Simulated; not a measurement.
# SrHfO3 (I4/mcm): the equilibrium volume, part 2 of 2

Aim: the volume at which the pressure of SrHfO3 (I4/mcm) vanishes.

DFT PBE, scalar-relativistic, plane waves, PAW. The steps go on from the part before.

## 3. Relaxing cell and atoms

Contents of input.yaml:

```yaml
crystal:
  lattice:
    - [-2.86398873, 2.86398873, 4.13293602]
    - [2.86398873, -2.86398873, 4.13293602]
    - [2.86398873, 2.86398873, -4.13293602]
  atoms:
    - { symbol: Sr, position: [0.25, 0.75, 0.5] }
    - { symbol: Sr, position: [0.75, 0.25, 0.5] }
    - { symbol: Hf, position: [0.5, 0.5, 0.0] }
    - { symbol: Hf, position: [0.0, 0.0, 0.0] }
    - { symbol: O, position: [0.69841257, 0.19841257, 0.89682514] }
    - { symbol: O, position: [0.19841257, 0.30158743, 0.5] }
    - { symbol: O, position: [0.80158743, 0.69841257, 0.5] }
    - { symbol: O, position: [0.30158743, 0.80158743, 0.10317486] }
    - { symbol: O, position: [0.75, 0.75, 0.0] }
    - { symbol: O, position: [0.25, 0.25, 0.0] }
basis:
  ecutwfc: 420
kpoints:
  mp_grid: { grid: [6, 6, 6] }
hamiltonian:
  xc: pbe
scf:
  occupations: { method: gaussian, width: 0.02 }
output:
  forces: true
  stress: true
  eigenvalues: true
relax:
  adjacent_minimum: "off"
  f_tol: 0.005
  max_steps: 80
  cell: { stress_tol: 0.05 }
```

Command:

```sh
dft run input.yaml --threads 8 --pin off --max-ram 16384MiB --backend cpu --events-out ev --progress --plain --runs-dir out
```

The program printed:

```text
Warning: RAYON_NUM_THREADS=8 ignored (pool sized by the plan → 8); use --threads N
Engine: dft, x86_64-unknown-linux-gnu
Pseudopotentials: kind: paw
Pseudopotential: Sr, paw, valence charge 10, recommended cutoff 420 eV (normal), Sr.paw
Pseudopotential: Hf, paw, valence charge 26, recommended cutoff 420 eV (normal), Hf.paw
Pseudopotential: O, paw, valence charge 6, recommended cutoff 420 eV (normal), O.paw
Functional definition: PBE
  parameter kappa = 0.804
  parameter beta = 0.06672455060314922
  exchange = pbe_x(kappa = kappa, mu = beta*pi^2/3)
  correlation = pbe_c(beta = beta)
Crystal: 10 atoms, lattice volume = 135.600 Å³
Basis set: ecut = 420 eV, 2677 PW (Γ), exchange–correlation on 80×80×80 points (8 copies of the dense FFT grid, shifted against one another)
Bands: 65, of which v1, the nominal top of the filled ones, is band 54 counted from 1 (53 counted from 0)
Symmetry: 16 space group operations
Space group: I4/mcm (ITA 140), of the structure as read, at distance tolerance 5.1e-5 Å
k-points: 30 of 216
Non-local potential: Sr, projectors of the file, l = 0: 3, l = 1: 2, l = 2: 2
Non-local potential: Hf, projectors of the file, l = 0: 3, l = 1: 2, l = 2: 2, l = 3: 3
Non-local potential: O, projectors of the file, l = 0: 2, l = 1: 2, l = 2: 1
PAW form: soft (Blöchl's): semilocal exchange-correlation on the pseudo side does not see the compensation charge
PAW one-centre angular grid: Sr, 110 points (default); XC on 64 Gauss nodes
PAW one-centre angular grid: Hf, 590 points (default); XC on 64 Gauss nodes
PAW one-centre angular grid: O, 110 points (default); XC on 64 Gauss nodes
Initial density: superposition of atomic densities (neutral atoms: chi_scale 0, normalization atom), corrected by the library's trained network
Initial wavefunctions: pseudopotential atomic-orbital guess
Functional: x = pbe(κ = 0.804, μ = 0.2195149727645171), c = pbe(β = 0.06672455060314922)
SCF iter   1: F=—  HF=-41954.111204 eV  |F-HF|=—  |Δ(HF+E_count)|=         —  Δρ=1.18e-3  dr2=1.16e-3  ethr=1.77e-3  ⟨swp⟩=8.8  Hψ=8404  notcnv=0  defer=3
preconditioner: auto → Resta (q_TF=auto, 2.627 Å⁻¹)  ε∞=4.3  [insulator: Δε(μ)=4.157 eV  Ē_g=17.928 eV  σ=0.020 eV  W_gap=1.00  n_scr=50 (ndim 8)  ℏωp=32.5 eV  f_vac=0.012  D(μ)=0.00/eV (n_scr^D=0)  ε∞_Penn≈4.3]
SCF iter   2: F=—  HF=-41954.120850 eV  |F-HF|=—  |Δ(HF+E_count)|=   9.65e-3  Δρ=8.40e-4  dr2=7.76e-4  ethr=1.07e-6  ⟨swp⟩=3.3  Hψ=5346  notcnv=0  defer=98
SCF iter   3: F=—  HF=-41954.120984 eV  |F-HF|=—  |Δ(HF+E_count)|=   1.34e-4  Δρ=3.91e-4  dr2=1.16e-4  ethr=7.19e-7  ⟨swp⟩=2.0  Hψ=3129  notcnv=0  defer=98
SCF iter   4: F=—  HF=-41954.121030 eV  |F-HF|=—  |Δ(HF+E_count)|=   4.57e-5  Δρ=1.62e-4  dr2=2.60e-5  ethr=1.08e-7  ⟨swp⟩=2.0  Hψ=2893  notcnv=0  defer=98
SCF iter   5: F=—  HF=-41954.121086 eV  |F-HF|=—  |Δ(HF+E_count)|=   5.63e-5  Δρ=7.53e-5  dr2=6.06e-6  ethr=2.41e-8  ⟨swp⟩=2.1  Hψ=3342  notcnv=0  defer=98
SCF iter   6: F=—  HF=-41954.121087 eV  |F-HF|=—  |Δ(HF+E_count)|=   7.86e-7  Δρ=1.75e-5  dr2=6.01e-7  ethr=5.61e-9  ⟨swp⟩=2.5  Hψ=3256  notcnv=0  defer=98
SCF iter   7: F=-41954.121087 eV  HF=-41954.121087 eV  |F-HF|=6.20e-9  |Δ(HF+E_count)|=   2.81e-8  Δρ=4.86e-6  dr2=4.40e-8  ethr=9.26e-11  ⟨swp⟩=9.8  Hψ=9899  notcnv=0
SCF 1 converged in 7 iterations: F = -41954.121087 eV  dr2 = 4.40e-8
relax step   1: F+E_penalty+E_count = -41954.12108679 eV  Δ(F+E_penalty+E_count) = +0.000e0 eV  max|allowed force component| = 1.256e-1 eV/Å  Δτ_max = 0.0000 Å  P = +5.765 GPa  Ω = 135.600 Å³  (7 SCF iters, dr2 threshold 1.00e-7 eV, accepted)
Crystal: 10 atoms, lattice volume = 141.702 Å³
Basis set: ecut = 420 eV, 2751 PW (Γ), exchange–correlation on 80×80×80 points (8 copies of the dense FFT grid, shifted against one another)
Initial density: handed on by an earlier stage of this run
Initial wavefunctions: those handed on with the density
iter 1 solved again at ethr=2.53e-5 eV; its pass at ethr=3.10e-3 eV (dr2=2.73e-2 eV) is discarded
SCF iter   1: F=—  HF=-41954.176185 eV  |F-HF|=—  |Δ(HF+E_count)|=         —  Δρ=4.37e-3  dr2=2.70e-2  ethr=2.53e-5  ⟨swp⟩=3.7  Hψ=8489  notcnv=0
preconditioner: auto → Resta (q_TF=auto, 2.608 Å⁻¹)  ε∞=4.4  [insulator: Δε(μ)=4.111 eV  Ē_g=16.893 eV  σ=0.020 eV  W_gap=1.00  n_scr=50 (ndim 8)  ℏωp=31.2 eV  f_vac=0.019  D(μ)=0.00/eV (n_scr^D=0)  ε∞_Penn≈4.4]
SCF iter   2: F=—  HF=-41954.169660 eV  |F-HF|=—  |Δ(HF+E_count)|=   6.53e-3  Δρ=1.95e-3  dr2=7.23e-3  ethr=2.50e-5  ⟨swp⟩=3.5  Hψ=3042  notcnv=0
SCF iter   3: F=—  HF=-41954.167806 eV  |F-HF|=—  |Δ(HF+E_count)|=   1.85e-3  Δρ=1.02e-3  dr2=1.51e-3  ethr=6.70e-6  ⟨swp⟩=3.2  Hψ=3497  notcnv=0
SCF iter   4: F=—  HF=-41954.167413 eV  |F-HF|=—  |Δ(HF+E_count)|=   3.93e-4  Δρ=2.57e-4  dr2=9.06e-5  ethr=1.40e-6  ⟨swp⟩=2.0  Hψ=3570  notcnv=0
SCF iter   5: F=—  HF=-41954.167546 eV  |F-HF|=—  |Δ(HF+E_count)|=   1.33e-4  Δρ=1.49e-4  dr2=2.58e-5  ethr=8.39e-8  ⟨swp⟩=2.0  Hψ=3607  notcnv=0
SCF iter   6: F=—  HF=-41954.167530 eV  |F-HF|=—  |Δ(HF+E_count)|=   1.54e-5  Δρ=3.71e-5  dr2=1.18e-6  ethr=2.39e-8  ⟨swp⟩=2.0  Hψ=3570  notcnv=0
SCF iter   7: F=-41954.167532 eV  HF=-41954.167532 eV  |F-HF|=2.73e-7  |Δ(HF+E_count)|=   1.52e-6  Δρ=1.35e-5  dr2=2.39e-7  ethr=9.26e-10  ⟨swp⟩=10.0  Hψ=10051  notcnv=0
SCF 2 converged in 7 iterations: F = -41954.167532 eV  dr2 = 2.39e-7
relax step   2: F+E_penalty+E_count = -41954.16753211 eV  Δ(F+E_penalty+E_count) = -4.645e-2 eV  max|allowed force component| = 1.782e-2 eV/Å  Δτ_max = 0.0061 Å  P = -2.101 GPa  Ω = 141.702 Å³  energy of the carried Pulay correction = -2.072e-2 eV  (7 SCF iters, dr2 threshold 1.00e-6 eV, accepted)
Crystal: 10 atoms, lattice volume = 139.874 Å³
Basis set: ecut = 420 eV, 2733 PW (Γ), exchange–correlation on 80×80×80 points (8 copies of the dense FFT grid, shifted against one another)
iter 1 solved again at ethr=2.73e-6 eV; its pass at ethr=3.10e-3 eV (dr2=2.95e-3 eV) is discarded
SCF iter   1: F=—  HF=-41954.187789 eV  |F-HF|=—  |Δ(HF+E_count)|=         —  Δρ=1.43e-3  dr2=1.95e-3  ethr=2.73e-6  ⟨swp⟩=2.4  Hψ=8319  notcnv=0
preconditioner: auto → Resta (q_TF=auto, 2.613 Å⁻¹)  ε∞=4.4  [insulator: Δε(μ)=4.100 eV  Ē_g=16.987 eV  σ=0.020 eV  W_gap=1.00  n_scr=50 (ndim 8)  ℏωp=31.4 eV  f_vac=0.014  D(μ)=0.00/eV (n_scr^D=0)  ε∞_Penn≈4.4]
SCF iter   2: F=—  HF=-41954.187487 eV  |F-HF|=—  |Δ(HF+E_count)|=   3.02e-4  Δρ=7.29e-4  dr2=5.95e-4  ethr=1.81e-6  ⟨swp⟩=2.6  Hψ=3002  notcnv=0
SCF iter   3: F=—  HF=-41954.187489 eV  |F-HF|=—  |Δ(HF+E_count)|=   2.40e-6  Δρ=3.33e-4  dr2=1.42e-4  ethr=5.51e-7  ⟨swp⟩=2.0  Hψ=2843  notcnv=0
SCF iter   4: F=—  HF=-41954.187458 eV  |F-HF|=—  |Δ(HF+E_count)|=   3.17e-5  Δρ=8.70e-5  dr2=1.09e-5  ethr=1.32e-7  ⟨swp⟩=2.0  Hψ=3570  notcnv=0
SCF iter   5: F=—  HF=-41954.187465 eV  |F-HF|=—  |Δ(HF+E_count)|=   7.37e-6  Δρ=6.04e-5  dr2=4.01e-6  ethr=1.01e-8  ⟨swp⟩=2.0  Hψ=3260  notcnv=0
SCF iter   6: F=-41954.187464 eV  HF=-41954.187464 eV  |F-HF|=2.76e-9  |Δ(HF+E_count)|=   1.40e-6  Δρ=1.36e-5  dr2=1.91e-7  ethr=9.26e-10  ⟨swp⟩=6.2  Hψ=9871  notcnv=0
SCF 3 converged in 6 iterations: F = -41954.187464 eV  dr2 = 1.91e-7
relax step   3: F+E_penalty+E_count = -41954.18746359 eV  Δ(F+E_penalty+E_count) = -1.993e-2 eV  max|allowed force component| = 1.611e-2 eV/Å  Δτ_max = 0.0130 Å  P = -0.119 GPa  Ω = 139.874 Å³  energy of the carried Pulay correction = -1.461e-2 eV  (6 SCF iters, dr2 threshold 1.00e-6 eV, accepted)
[... 9 lines left out ...]
relax step   4: F+E_penalty+E_count = -41954.18799079 eV  Δ(F+E_penalty+E_count) = -5.272e-4 eV  max|allowed force component| = 1.779e-3 eV/Å  Δτ_max = 0.0066 Å  P = -0.141 GPa  Ω = 139.816 Å³  energy of the carried Pulay correction = -1.441e-2 eV  (5 SCF iters, dr2 threshold 1.91e-7 eV, accepted)
[... 8 lines left out ...]
relax step   5: F+E_penalty+E_count = -41954.18847666 eV  Δ(F+E_penalty+E_count) = -4.859e-4 eV  max|allowed force component| = 7.266e-4 eV/Å  Δτ_max = 0.0010 Å  P = -0.003 GPa  Ω = 139.695 Å³  energy of the carried Pulay correction = -1.400e-2 eV  (4 SCF iters, dr2 threshold 1.75e-7 eV, accepted)
[... 8 lines left out ...]
relax step   6: F+E_penalty+E_count = -41954.18850546 eV  Δ(F+E_penalty+E_count) = -2.880e-5 eV  max|allowed force component| = 2.051e-4 eV/Å  Δτ_max = 0.0000 Å  P = +0.006 GPa  Ω = 139.689 Å³  energy of the carried Pulay correction = -1.399e-2 eV  (4 SCF iters, dr2 threshold 1.26e-8 eV, accepted)
[... 10 lines left out ...]
relax step   7: F+E_penalty+E_count = -41954.20518870 eV  Δ(F+E_penalty+E_count) = -1.668e-2 eV  max|allowed force component| = 6.338e-4 eV/Å  Δτ_max = 0.0000 Å  P = +0.219 GPa  Ω = 139.689 Å³  stress off target by 2.27e-1 GPa  SCF on the basis re-selected at this cell (its energy is not comparable with the rows above)  (6 SCF iters)
[... 9 lines left out ...]
relax step   8: F+E_penalty+E_count = -41954.20466250 eV  Δ(F+E_penalty+E_count) = +5.262e-4 eV  max|allowed force component| = 4.495e-5 eV/Å  Δτ_max = 0.0011 Å  P = +0.010 GPa  Ω = 139.882 Å³  energy of the carried Pulay correction = -6.634e-4 eV  (4 SCF iters, dr2 threshold 1.29e-7 eV, accepted)
iter 1 solved again at ethr=1.38e-6 eV; its pass at ethr=3.10e-3 eV (dr2=1.49e-3 eV) is discarded
SCF iter   1: F=—  HF=-41954.205266 eV  |F-HF|=—  |Δ(HF+E_count)|=         —  Δρ=2.65e-5  dr2=1.69e-7  ethr=1.38e-6  ⟨swp⟩=3.5  Hψ=13867  notcnv=0
eigensolver tolerance schedule: the retry pair's looser diagonalisation over-reported the residual by 8835.40 of it (diagonalisation noise at an unbounded share of the residual, at the tolerance the schedule requests for it); recorded, not acted on — ethr = c·dr2/N_el stays at c = 1.0e-1
preconditioner: auto → Resta (q_TF=auto, 2.613 Å⁻¹)  ε∞=4.4  [insulator: Δε(μ)=4.117 eV  Ē_g=16.977 eV  σ=0.020 eV  W_gap=1.00  n_scr=50 (ndim 8)  ℏωp=31.4 eV  f_vac=0.015  D(μ)=0.00/eV (n_scr^D=0)  ε∞_Penn≈4.4]
SCF iter   2: F=—  HF=-41954.205299 eV  |F-HF|=—  |Δ(HF+E_count)|=   3.31e-5  Δρ=1.43e-5  dr2=6.05e-8  ethr=1.56e-10  ⟨swp⟩=4.0  Hψ=5913  notcnv=0
SCF iter   3: F=—  HF=-41954.205301 eV  |F-HF|=—  |Δ(HF+E_count)|=   2.02e-6  Δρ=7.56e-6  dr2=6.68e-8  ethr=5.60e-11  ⟨swp⟩=2.0  Hψ=3570  notcnv=0
SCF iter   4: F=—  HF=-41954.205301 eV  |F-HF|=—  |Δ(HF+E_count)|=   1.89e-8  Δρ=2.05e-6  dr2=3.56e-9  ethr=5.60e-11  ⟨swp⟩=2.0  Hψ=3134  notcnv=0
SCF iter   5: F=—  HF=-41954.205301 eV  |F-HF|=—  |Δ(HF+E_count)|=   1.65e-8  Δρ=6.93e-7  dr2=4.52e-10  ethr=3.29e-12  ⟨swp⟩=2.1  Hψ=3161  notcnv=0
SCF iter   6: F=—  HF=-41954.205301 eV  |F-HF|=—  |Δ(HF+E_count)|=   3.57e-9  Δρ=3.63e-7  dr2=1.70e-10  ethr=1.00e-12  ⟨swp⟩=2.0  Hψ=3511  notcnv=0
SCF iter   7: F=-41954.205301 eV  HF=-41954.205301 eV  |F-HF|=7.28e-12  |Δ(HF+E_count)|=  8.00e-11  Δρ=8.63e-8  dr2=1.15e-11  ethr=1.00e-12  ⟨swp⟩=5.6  Hψ=7170  notcnv=0
SCF 9 converged in 7 iterations: F = -41954.205301 eV  dr2 = 1.15e-11
relax step   9: F+E_penalty+E_count = -41954.20530076 eV  Δ(F+E_penalty+E_count) = -6.383e-4 eV  max|allowed force component| = 3.459e-5 eV/Å  Δτ_max = 0.0000 Å  P = +0.013 GPa  Ω = 139.882 Å³  stress off target by 1.44e-2 GPa  SCF on the basis re-selected at this cell (its energy is not comparable with the rows above)  (7 SCF iters)
basis re-selected at this cell: Δ(F+E_penalty+E_count) = -6.383e-4 eV, ΔP = +0.004 GPa vs the last step (what re-selecting the basis moved, of the pressure what is left beyond the Pulay correction that the steps carried, after the strain that the cell walked since its last selection, with what the two solves' SCF thresholds leave and, on support functions, any second-order correction that the steps lacked; it is no measure of the basis error at this ecutwfc). This SCF's stress stands 1.44e-2 GPa from its target on what of the cell is left free (relax.cell.stress_tol is 5.00e-2 GPa) and its largest allowed force component is 3.46e-5 eV/Å (relax.f_tol is 5.00e-3 eV/Å): within both
SCF converged after 7 iterations
Free energy (F): -41954.205301 eV
Harris-Foulkes:  -41954.205301 eV  (|F-HF|=7.28e-12)
Internal energy: -41954.205301 eV  (E = F + TS)
E sigma→0 (E₀):  -41954.205301 eV
Fermi energy:    12.670111 eV
--- Per-component energies (eV) ---
  E_band       = -262.914297
  E_kinetic    = 2385.667511
  E_local      = -16302.439520  (includes V_loc(G=0)·N_el)
  E_nonlocal   = -1793.952051
  E_hartree    = 7161.312576
  E_xc         = -1393.251833
  E_vxc        = -1426.319305  (∫ρ·V_xc dr)
  E_paw        = -20193.045082  (= ΣΔE_a)
  E_vpaw       = 2551.488851  (= ΣTr[D̂ρ^β])
  E_aug_tail   = 0.014843  (compensation charges beyond the density's cutoff)
  E_ewald      = -11818.511745
  E_smearing   = -0.000000  (= −TS)
  E_closure    = 0.000000  (closes the sum)
  Σ components = -41954.205301   (vs F -41954.205301, Δ=0.00e0)
--- Forces (eV/Å), atoms counted from 1 ---
  atom   1  Sr     0.00000000     0.00000000     0.00000000
  atom   2  Sr    -0.00000000     0.00000000     0.00000000
  atom   3  Hf     0.00000000    -0.00000000    -0.00000000
  atom   4  Hf     0.00000000    -0.00000000    -0.00000000
  atom   5  O      0.00003459     0.00003459     0.00000000
  atom   6  O     -0.00003459     0.00003459     0.00000000
  atom   7  O      0.00003459    -0.00003459     0.00000000
  atom   8  O     -0.00003459    -0.00003459     0.00000000
  atom   9  O     -0.00000000     0.00000000     0.00000000
  atom  10  O     -0.00000000     0.00000000     0.00000000
  max |Σ_I F_I| component: 1.84e-18 eV/Å
--- Stress (GPa, compression-positive) ---
        0.014404       0.000000       0.000000
        0.000000       0.014404      -0.000000
        0.000000       0.000000       0.011337
  P = ⅓ Tr σ = 0.0134 GPa (0.134 kbar)
--- Band table (eV; the first three rows and the last of 30) ---
  k-point 0: bands = ["-49.1318", "-49.1297", "-21.9996", "-21.9687", "-18.0508", "-18.0245", "-18.0245", "-17.9329", "-17.8995", "-17.8995", "-6.0165", "-5.7181", "-5.4183", "-4.8289", "-4.8289", "-4.7729", "-4.2025", "-4.2025", "-3.9591", "-3.8212", "-3.8212", "-3.6306", "0.9950", "1.0020", "1.0020", "1.0272", "1.0299", "1.0304", "1.0315", "1.0315", "1.0461", "1.0462", "1.0462", "1.1151", "1.1165", "1.1165", "6.5189", "7.1223", "7.1324", "7.5510", "7.5828", "7.5828", "8.8643", "8.9121", "8.9121", "9.7410", "9.9346", "9.9346", "10.1279", "10.5042", "10.5444", "10.5444", "10.5777", "10.5777", "14.7285", "14.7285", "15.0707", "15.5334", "15.9710", "17.2935", "17.4333", "17.4333", "17.5418", "17.7286", "18.2775"]
  k-point 1: bands = ["-49.1316", "-49.1299", "-21.9973", "-21.9711", "-18.0523", "-18.0261", "-17.9917", "-17.9327", "-17.9317", "-17.8983", "-6.0406", "-5.6406", "-5.3704", "-5.0180", "-4.9178", "-4.8780", "-4.1496", "-4.0328", "-3.9540", "-3.8549", "-3.7675", "-3.5169", "0.9958", "1.0026", "1.0195", "1.0280", "1.0296", "1.0311", "1.0322", "1.0335", "1.0440", "1.0441", "1.0464", "1.0815", "1.1147", "1.1160", "6.5803", "7.1049", "7.3966", "7.6632", "7.7296", "7.7347", "8.4578", "8.8294", "8.9022", "9.4853", "9.5170", "9.7672", "9.9499", "10.3457", "10.3493", "10.4120", "10.4509", "10.5923", "14.8042", "15.2255", "15.5483", "16.0994", "16.3443", "17.2773", "17.3915", "17.6045", "17.8136", "18.2351", "18.2609"]
  k-point 2: bands = ["-49.1312", "-49.1303", "-21.9929", "-21.9759", "-18.0552", "-18.0294", "-17.9980", "-17.9294", "-17.9249", "-17.8958", "-6.1549", "-5.4954", "-5.3995", "-5.2734", "-5.1040", "-4.8477", "-4.0408", "-3.9438", "-3.8892", "-3.7967", "-3.6505", "-3.3290", "0.9969", "1.0034", "1.0277", "1.0290", "1.0293", "1.0293", "1.0367", "1.0396", "1.0397", "1.0400", "1.0475", "1.0666", "1.1143", "1.1153", "6.5623", "7.0360", "7.0661", "7.3676", "8.1186", "8.3186", "8.7043", "8.7737", "8.9898", "9.1211", "9.1482", "9.2186", "9.4020", "9.8544", "10.1102", "10.3138", "10.3437", "10.6117", "14.9808", "16.2010", "16.3688", "16.8232", "17.1442", "17.2419", "17.6126", "17.9605", "18.2441", "18.4156", "18.4647"]
  k-point 29: bands = ["-49.1312", "-49.1302", "-21.9907", "-21.9784", "-18.0562", "-18.0297", "-18.0297", "-17.9238", "-17.8953", "-17.8953", "-6.3075", "-5.6562", "-5.3344", "-5.1046", "-5.1046", "-4.7943", "-4.0178", "-4.0178", "-3.9068", "-3.6369", "-3.6369", "-3.3252", "1.0029", "1.0050", "1.0050", "1.0287", "1.0291", "1.0300", "1.0353", "1.0353", "1.0420", "1.0420", "1.0465", "1.0977", "1.1165", "1.1165", "6.7485", "6.8141", "6.9001", "7.1414", "8.4057", "8.4057", "8.7409", "8.8345", "8.8345", "8.9170", "8.9170", "9.4536", "9.5868", "9.5868", "9.7553", "10.4624", "10.5061", "10.5061", "15.4324", "16.5154", "16.5154", "17.0767", "17.1285", "17.2344", "17.5795", "17.5795", "17.7751", "18.3820", "18.4949"]
--- Relaxed structure (7 steps of the walk, 7 accepted, 2 SCFs on fresh bases) ---
  F+E_penalty+E_count = -41954.20530076 eV   max|allowed force component| = 3.459e-5 eV/Å   (the final SCF, on the basis selected at the relaxed cell)
  cell:  # Å, volume = 139.8817 Å³
    - [-2.8941739025092956, 2.8941739025092956, 4.174954435821894]
    - [2.8941739025092956, -2.8941739025092956, 4.174954435821894]
    - [2.8941739025092956, 2.8941739025092956, -4.174954435821894]
  atoms:
    - { symbol: Sr, position: [0.24999999999999997, 0.75, 0.49999999999999994] }
    - { symbol: Sr, position: [0.75, 0.24999999999999997, 0.49999999999999994] }
    - { symbol: Hf, position: [0.5, 0.5, -3.756061718207823e-21] }
    - { symbol: Hf, position: [-3.217791456227792e-20, 2.8421852844071137e-20, -3.756061718206878e-21] }
    - { symbol: O, position: [0.6952527839012348, 0.19525278390123482, 0.8905055678024696] }
    - { symbol: O, position: [0.1952527839012348, 0.30474721609876526, 0.5] }
    - { symbol: O, position: [0.8047472160987653, 0.6952527839012349, 0.5] }
    - { symbol: O, position: [0.3047472160987652, 0.8047472160987652, 0.10949443219753047] }
    - { symbol: O, position: [0.75, 0.75, -3.7560617182057225e-21] }
    - { symbol: O, position: [0.25, 0.25, -3.7560617182053554e-21] }
```

It took 61 s on 8 threads of AMD EPYC (Zen 3), shared host; peak memory 0.87 GiB.

Relaxation path:

```
step  energy from step 1 (meV/atom)  largest force component (eV/Å)  pressure (GPa)  volume (Å³/atom)
   1                            0.0                           0.126            5.77            13.560
   2                           -4.6                           0.018           -2.10            14.170
   3                           -6.6                           0.016           -0.12            13.987
   4                           -6.7                           0.002           -0.14            13.982
   5                           -6.7                           0.001            0.00            13.969
   6                           -6.7                           0.000            0.01            13.969
   7                           -8.4                           0.001            0.22            13.969
   8                           -8.4                           0.000            0.01            13.988
   9                           -8.4                           0.000            0.01            13.988
```

Step 1 is the start. Step 7 repeats a cell on a basis chosen anew, so the energy can jump there without a move. Step 9 repeats the geometry before it on a plane-wave basis chosen anew for the final cell, which shifts the energy by -0.1 meV/atom. The run keeps the 16 symmetry operations that it found, so it can't reach a distortion that breaks them.

Result: volume 13.988 Å³/atom, pressure 0.01 GPa, gap on the mesh 4.12 eV.

## 4. The cell, before and after

The cell before and after:

| cell as typed | before | after | change |
| --- | --- | --- | --- |
| a (Å) | 5.787 | 5.847 | +1.0 % |
| b (Å) | 5.787 | 5.847 | +1.0 % |
| c (Å) | 5.787 | 5.847 | +1.0 % |
| α (°) | 120.67 | 120.66 | -0.01° |
| β (°) | 120.67 | 120.66 | -0.01° |
| γ (°) | 88.84 | 88.86 | +0.02° |
| volume (Å³/atom) | 13.560 | 13.988 | +3.2 % |
| shortest distance (Å) | 2.066 | 2.087 | +1.0 % |
| space group | I4/mcm | I4/mcm | same |

## 5. Outcome

This closing draws on all 2 parts. Changes of volume or cell count from the first structure of part 1.

| quantity | value |
| --- | --- |
| volume | 13.988 Å³/atom |
| pressure | 0.01 GPa |
| conventional cell | a = 5.788 Å, b = 5.788 Å, c = 8.350 Å, α = 90.00°, β = 90.00°, γ = 90.00° |
| gap on the mesh | 4.12 eV |

Over the 2 runs shown the cell moved from 13.56 to 13.99 Å³/atom, a change of +3.2 %, where the pressure is zero within 0.01 GPa. Spin–orbit coupling is left out, though the cell holds Hf; in elements this heavy it can shift levels and gaps by tenths of an eV.

These are semilocal Kohn-Sham gaps, which aren't the measured quantity. Such gaps usually fall short of the measured ones.
